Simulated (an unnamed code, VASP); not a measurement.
# CoO: VASP beside the unnamed code

Aim: how closely do two programs agree when they are given the same cell, functional and k mesh? The cell is taken from a series of runs on this material, whose earlier steps may have relaxed, scaled, displaced or heated it; both programs get it as it stands.

Calculated with the unnamed code; plane waves, with VASP 6.6.1 beside it; PBE, DFT+U.

### 1. The structure

Symmetry: I4/mmm, No. 139, tetragonal system. The conventional cell has a = 3.016 Å, b = 3.016 Å, c = 4.214 Å, α = 90.00°, β = 90.00°, γ = 90.00°. Co has 6 O at 2.11 to 2.13 Å nearest. Nearest to O lie 6 Co at 2.11 to 2.13 Å. Farther neighbours and most contacts between anions are not listed.

### 2. The unnamed code: single point, PBE, DFT+U, pair 1

The unnamed code runs on its default PAW (the set named soft_2) files.

With cell and atoms fixed, the geometry can't cause a difference; cores, projectors, grids and the points listed under the comparison can.

Input file input.yaml:

```yaml
crystal:
  lattice:
    - [-1.508, 1.508, 2.10724754]
    - [1.508, -1.508, 2.10724754]
    - [1.508, 1.508, -2.10724754]
  atoms:
    - { symbol: Co, position: [0.0, 0.0, 0.0], spin: 3.0 }
    - { symbol: O, position: [0.5, 0.5, 0.0] }
magnetization:
  spin_polarized: true
kpoints:
  mp_grid: { grid: [7, 7, 7] }
hamiltonian:
  xc: pbe
  hubbard: { sites: [{ species: Co, l: d, u_eff: 3.5 }] }
scf:
  occupations: { method: fermi_dirac, width: 0.05 }
  max_iter: 120
  convergence: { dr2_threshold: 1.0e-08 }
basis:
  ecutwfc: 420.0
output:
  stress: true
```

Command:

```bash
> dft run input.yaml --threads 1 --pin off --max-ram 2560MiB --backend cpu --events-out ev --progress --plain --runs-dir out
```

Numbers of over 12 decimals in the logs are rounded to 6 here.

What it wrote:

```text
Warning: output.stress: scf.convergence.dr2_threshold = 1e-8 eV is looser than the 2e-10 eV advised for a printed stress (1e-10 eV for each atom of the cell: 2). What an SCF threshold leaves in a stress goes as its square root, and in the free energy as the threshold itself, and one threshold admits the most on a small cell: [figures from the program's tests cut] Set scf.convergence.dr2_threshold to 2e-10 eV or tighter. The threshold is an SCF's pass mark: one that does not reach it within its budget of iterations ends unconverged, or closes short of it on a stop that the run arms, and scf.convergence.dr2_threshold's page says what that costs each kind of run
Co: projections on atomic orbitals take those of the free atom [Ne] 3s2 3p6 3d7 4s2, of charge +0.00 (hamiltonian.pseudopotentials.projection_atoms); the dataset's partial waves leave at most 1.4e-6 of an orbital's norm unspanned inside its sphere
O: projections on atomic orbitals take those of the free atom [He] 2s2 2p4, of charge +0.00 (hamiltonian.pseudopotentials.projection_atoms); the dataset's partial waves leave at most 1.9e-8 of an orbital's norm unspanned inside its sphere
Engine: dft, aarch64-unknown-linux-gnu
Pseudopotentials: kind: paw
Pseudopotential: Co, paw, valence charge 17, recommended cutoff 420 eV (normal), Co.paw
Pseudopotential: O, paw, valence charge 6, recommended cutoff 420 eV (normal), O.paw
Functional definition: PBE
  parameter kappa = 0.804
  parameter beta = 0.066725
  exchange = pbe_x(kappa = kappa, mu = beta*pi^2/3)
  correlation = pbe_c(beta = beta)
Crystal: 2 atoms, lattice volume = 19.168 Å³
Basis set: ecut = 420 eV, 339 PW (Γ)
Bands: 17, of which v1, the nominal top of the filled ones, is band 12 counted from 1 (11 counted from 0)
Symmetry: 16 space group operations
Space group: I4/mmm (ITA 139), of the structure as read, at distance tolerance 2.7e-5 Å
Magnetic group: BNS 139.531 (UNI 1191), of the structure as read, at distance tolerance 2.7e-5 Å
k-points: 40 of 343
Non-local potential: Co, projectors of the file, l = 0: 3, l = 1: 2, l = 2: 3, l = 3: 1
Non-local potential: O, projectors of the file, l = 0: 2, l = 1: 2, l = 2: 1
PAW form: soft (Blöchl's): semilocal exchange-correlation on the pseudo side does not see the compensation charge
PAW one-centre angular grid: Co, 590 points (default); XC on 64 Gauss nodes
PAW one-centre angular grid: O, 110 points (default); XC on 64 Gauss nodes
Initial density: superposition of atomic densities (chi_scale 0.1, normalization cell, long waves kept (reshape's long-wave potential 0.00 eV rms))
Starting moments: Σ|m| = 3 μB on 1 of 2 sites
Initial wavefunctions: pseudopotential atomic-orbital guess
Functional: x = pbe(κ = 0.804, μ = 0.219515), c = pbe(β = 0.066725)
SCF iter   1: F=—  HF=-5691.609811 eV  |F-HF|=—  |Δ(HF+E_count)|=         —  Δρ=3.41e-1 (↑9.80e-2 ↓3.41e-1)  dr2=2.65e1  dr2_m=3.52e0  M=1.617 μB ∫|m|=1.617 μB  β_m=0.30  ethr=3.10e-3  ⟨swp⟩=5.5  Hψ=5935  notcnv=0
preconditioner: auto → none  [metal: Δε(μ)=0.012 eV  Ē_g=14.781 eV  σ=0.050 eV  W_gap=0.06  n_scr=8 (ndim 8)  ℏωp=32.8 eV  f_vac=0.000  D(μ)=4.17/eV (n_scr^D=64)  sad-step TF]
SCF iter   2: F=—  HF=-5690.060683 eV  |F-HF|=—  |Δ(HF+E_count)|=    1.55e0  Δρ=1.07e-1 (↑6.02e-2 ↓1.07e-1)  dr2=1.46e0  dr2_m=6.12e-1  M=3.000 μB ∫|m|=3.001 μB  β_m=1.00  ethr=3.10e-3  ⟨swp⟩=3.0  Hψ=3681  notcnv=0  defer=28
SCF iter   3: F=—  HF=-5689.960072 eV  |F-HF|=—  |Δ(HF+E_count)|=   1.01e-1  Δρ=3.57e-2 (↑3.57e-2 ↓3.27e-2)  dr2=3.25e-1  dr2_m=7.26e-3  M=3.000 μB ∫|m|=3.008 μB  β_m=1.00  ethr=3.10e-3  ⟨swp⟩=2.6  Hψ=3065  notcnv=0  defer=27
SCF iter   4: F=—  HF=-5690.209534 eV  |F-HF|=—  |Δ(HF+E_count)|=   2.49e-1  Δρ=1.72e-2 (↑1.07e-2 ↓1.72e-2)  dr2=3.37e-2  dr2_m=1.02e-2  M=2.964 μB ∫|m|=2.974 μB  β_m=0.30  ethr=1.41e-3  ⟨swp⟩=2.3  Hψ=2631  notcnv=0  defer=38
Mixer restart at iter 4: flushing history
spin-set hold released at iteration 4 (site moments contracting): the magnetisation degrees of freedom join the quasi-Newton model from the next iteration; the mixer history was flushed
SCF iter   5: F=—  HF=-5690.371052 eV  |F-HF|=—  |Δ(HF+E_count)|=   1.62e-1  Δρ=2.71e-2 (↑9.06e-3 ↓2.71e-2)  dr2=5.61e-2  dr2_m=2.66e-2  M=2.996 μB ∫|m|=3.008 μB  β_m=0.65  ethr=1.47e-4  ⟨swp⟩=2.2  Hψ=2366  notcnv=0  defer=46
SCF iter   6: F=—  HF=-5690.625160 eV  |F-HF|=—  |Δ(HF+E_count)|=   2.54e-1  Δρ=2.08e-2 (↑7.50e-3 ↓2.08e-2)  dr2=5.06e-2  dr2_m=1.64e-2  M=2.954 μB ∫|m|=2.967 μB  β_m=0.82  ethr=1.47e-4  ⟨swp⟩=2.6  Hψ=2714  notcnv=0  defer=47
SCF iter   7: F=—  HF=-5690.774502 eV  |F-HF|=—  |Δ(HF+E_count)|=   1.49e-1  Δρ=3.36e-2 (↑1.69e-2 ↓3.36e-2)  dr2=3.56e-1  dr2_m=1.44e-2  M=3.000 μB ∫|m|=3.018 μB  β_m=0.67  ethr=1.47e-4  ⟨swp⟩=3.0  Hψ=3404  notcnv=0  defer=50  recentre
SCF iter   8: F=—  HF=-5690.699390 eV  |F-HF|=—  |Δ(HF+E_count)|=   7.51e-2  Δρ=6.97e-3 (↑3.13e-3 ↓6.97e-3)  dr2=5.57e-3  dr2_m=3.68e-3  M=3.000 μB ∫|m|=3.014 μB  β_m=0.58  ethr=1.47e-4  ⟨swp⟩=3.0  Hψ=3061  notcnv=0  defer=51
SCF iter   9: F=—  HF=-5690.699495 eV  |F-HF|=—  |Δ(HF+E_count)|=   1.05e-4  Δρ=5.25e-3 (↑2.12e-3 ↓5.25e-3)  dr2=2.93e-3  dr2_m=2.03e-3  M=3.000 μB ∫|m|=3.014 μB  β_m=0.79  ethr=2.42e-5  ⟨swp⟩=1.0  Hψ=1671  notcnv=0  defer=51
[...]
SCF 1 converged in 14 iterations: F = -5690.699708 eV  dr2 = 4.20e-11
  greatest PAW one-centre occupation: 1.004 electrons in one spin orbital (limit 2), on the Co atom at site 0 (counted from 0), in its partial waves of l = 1
Symmetry: 4 space group operations
k-points: 100 of 343
Initial density: read from a saved state, or passed on in memory by an earlier SCF of this step, an earlier step, the calling program or the single point that the run made first
Starting moments: Σ|m| = 3 μB on 1 of 2 sites; this step starts from the density that it was given
[...]
preconditioner: auto → none  [insulator: Δε(μ)=1.091 eV  Ē_g=14.869 eV  σ=0.050 eV  W_gap=1.00  n_scr=8 (ndim 8)  ℏωp=32.8 eV  f_vac=0.000  D(μ)=0.00/eV (n_scr^D=0)  ε∞_Penn≈5.9]
[...]
SCF 2 converged in 6 iterations: F = -5691.353098 eV  dr2 = 1.98e-9
[...]
preconditioner: auto → none  [insulator: Δε(μ)=1.382 eV  Ē_g=14.920 eV  σ=0.050 eV  W_gap=1.00  n_scr=8 (ndim 8)  ℏωp=32.8 eV  f_vac=0.000  D(μ)=0.00/eV (n_scr^D=0)  ε∞_Penn≈5.8]
[...]
SCF 3 converged in 2 iterations: F = -5691.353098 eV  dr2 = 7.40e-10
Initial wavefunctions: those read from a saved state, or passed on in memory by an earlier step or the calling program
iter 1 solved again at ethr=3.22e-12 eV; its pass at ethr=4.35e-6 eV (dr2=7.40e-10 eV) is discarded
SCF iter   1: F=—  HF=-5691.353098 eV  |F-HF|=—  |Δ(HF+E_count)|=         —  Δρ=4.03e-6 (↑2.39e-6 ↓4.03e-6)  dr2=7.40e-10  dr2_m=1.39e-9  M=3.000 μB ∫|m|=3.007 μB  ethr=3.22e-12  ⟨swp⟩=1.0  Hψ=19959  notcnv=0
SCF iter   2: F=—  HF=-5691.353098 eV  |F-HF|=—  |Δ(HF+E_count)|=   3.12e-7  Δρ=3.16e-5 (↑1.34e-5 ↓3.16e-5)  dr2=1.92e-7  dr2_m=3.00e-8  M=3.000 μB ∫|m|=3.007 μB  ethr=4.35e-6  ⟨swp⟩=1.0  Hψ=14660  notcnv=0
SCF iter   3: F=—  HF=-5691.353098 eV  |F-HF|=—  |Δ(HF+E_count)|=   3.19e-7  Δρ=6.97e-6 (↑4.68e-6 ↓6.97e-6)  dr2=1.86e-8  dr2_m=3.82e-10  M=3.000 μB ∫|m|=3.007 μB  ethr=1.67e-9  ⟨swp⟩=1.0  Hψ=7600  notcnv=0
SCF iter   4: F=-5691.353098 eV  HF=-5691.353098 eV  |F-HF|=6.37e-12  |Δ(HF+E_count)|=   3.84e-9  Δρ=3.26e-7 (↑2.54e-7 ↓3.26e-7)  dr2=2.76e-11  dr2_m=7.35e-12  M=3.000 μB ∫|m|=3.007 μB  ethr=4.35e-11  ⟨swp⟩=1.0  Hψ=7600  notcnv=0
an SCF along what the orbitals of the run's state read of its open shells (or to have them read: on a GPU, or by another smearing), with 12 of the crystal's symmetry operations given up (100 k-points in place of 40), reached no lower state that the run goes on to. This is no proof of a minimum
Symmetry: 2 space group operations
k-points: 172 of 343
iter 1 solved again at ethr=3.22e-12 eV; its pass at ethr=4.35e-6 eV (dr2=7.42e-10 eV) is discarded
SCF iter   1: F=—  HF=-5691.353098 eV  |F-HF|=—  |Δ(HF+E_count)|=         —  Δρ=4.03e-6 (↑2.39e-6 ↓4.03e-6)  dr2=7.42e-10  dr2_m=1.39e-9  M=3.000 μB ∫|m|=3.007 μB  ethr=3.22e-12  ⟨swp⟩=1.0  Hψ=34330  notcnv=0
SCF iter   2: F=—  HF=-5691.353098 eV  |F-HF|=—  |Δ(HF+E_count)|=   6.51e-7  Δρ=4.65e-5 (↑3.23e-5 ↓4.65e-5)  dr2=4.68e-7  dr2_m=4.69e-8  M=3.000 μB ∫|m|=3.007 μB  ethr=4.35e-6  ⟨swp⟩=1.0  Hψ=25202  notcnv=0
SCF iter   3: F=—  HF=-5691.353098 eV  |F-HF|=—  |Δ(HF+E_count)|=   6.51e-7  Δρ=1.13e-5 (↑9.87e-6 ↓1.13e-5)  dr2=5.13e-8  dr2_m=8.91e-10  M=3.000 μB ∫|m|=3.007 μB  ethr=3.75e-9  ⟨swp⟩=1.0  Hψ=13717  notcnv=0
SCF iter   4: F=-5691.353098 eV  HF=-5691.353098 eV  |F-HF|=4.26e-10  |Δ(HF+E_count)|=   1.85e-9  Δρ=1.40e-6 (↑9.91e-7 ↓1.40e-6)  dr2=5.80e-10  dr2_m=2.81e-11  M=3.000 μB ∫|m|=3.007 μB  ethr=4.35e-11  ⟨swp⟩=1.0  Hψ=13075  notcnv=0
an SCF along what the orbitals of the run's state read of its open shells (or to have them read: on a GPU, or by another smearing), with 14 of the crystal's symmetry operations given up (172 k-points in place of 40), reached no lower state that the run goes on to. This is no proof of a minimum
SCF converged after 2 iterations
Stability not told: the SCF's own minimisation came to no verdict on its close; the lowest value that the minimisation read is 4.9e-2 (residual 1.3e-3): no lower mode is shown, and none is ruled out
Magnetization: 3.0000 μB (13.0000 up, 10.0000 down)
Absolute magnetization: 3.0056 μB (∫|ρ↑−ρ↓|, with the PAW one-centre terms)
Spin contamination: 0.0032 ħ² per cell (⟨S²⟩ above its minimum at these occupations)
Per-site moments (μB) at R_I (Å): [(2.593459, 0.86923961025), (0.228360, 0.86923961025)]
Free energy (F): -5691.353098 eV
Harris-Foulkes:  -5691.353098 eV  (|F-HF|=8.18e-10)
Internal energy: -5691.353098 eV  (E = F + TS)
E sigma→0 (E₀):  -5691.353098 eV
Entropy (-TS):   -0.000000 eV (-0.000 meV/atom)
Fermi energy:    14.332575 eV
--- Per-component energies (eV) ---
  E_band       = -314.278218
  E_kinetic    = 617.723817
  E_local      = -3420.321330  (includes V_loc(G=0)·N_el)
  E_nonlocal   = 514.862910
  E_hartree    = 1404.031883
  E_xc         = -228.957134
  E_vxc        = -294.220680  (∫ρ·V_xc dr)
  E_hubbard    = 0.540172  (on-site DFT+U / exact-exchange correction)
  E_vhub       = -11.659887  (the Hubbard potential's part of the band-sum identity)
  E_paw        = -1677.244486  (= ΣΔE_a)
  E_vpaw       = -528.729073  (= ΣTr[D̂ρ^β])
  E_aug_tail   = 0.002498  (compensation charges beyond the density's cutoff)
  E_ewald      = -2901.991428
  E_smearing   = -0.000000  (= −TS)
  E_closure    = -0.000000  (closes the sum)
  Σ components = -5691.353098   (vs F -5691.353098, Δ=0.00e0)
--- Stress (GPa, compression-positive) ---
        9.164397       0.000000      -0.918415
        0.000000      10.628082       0.000000
       -0.918209       0.000000      12.205528
  P = ⅓ Tr σ = 10.6660 GPa (106.660 kbar)
--- Band table (eV; the first three rows and the last of 200) ---
  k-point 0 ↑: bands = [... 8 lower, 9.3903, 9.4186, 11.1995, 11.2610, 11.2880, 15.0668, 30.7244, 31.8126, ... 1 higher]
  k-point 1 ↑: bands = [... 8 lower, 9.2264, 9.2717, 11.2608, 11.3166, 11.4421, 16.8692, 28.2706, 30.2781, ... 1 higher]
  k-point 2 ↑: bands = [... 8 lower, 9.0656, 9.2843, 11.0430, 11.0988, 11.3686, 19.4652, 25.4571, 26.5184, ... 1 higher]
  k-point 99 ↓: bands = [... 8 lower, 12.3217, 12.4901, 15.8682, 17.1830, 17.5925, 20.7196, 24.1324, 26.7547, ... 1 higher]
Occupation matrices written to <dir>
```

Run time: 60 s. Hardware: 1 thread of Arm Neoverse V1, shared host; peak memory 0.6 GiB.

The run ends at a pressure of 10.67 GPa.

[end of part 1 of 3]

[Lines on the potential files, build, host, timing and source positions are cut from VASP's logs without a mark.]

[Logs are printed without paths, hosts, clocks, repeated set-up lines and the standing remarks that a program may print on its own settings, such as how far it seeks lower states.]

[Hosts, paths, dates, database ids (printed as entryN), source tags and the programs' standing remarks are cut or masked in the printed files.]

[VASP runs that did not converge can be left out without a line of their own.]
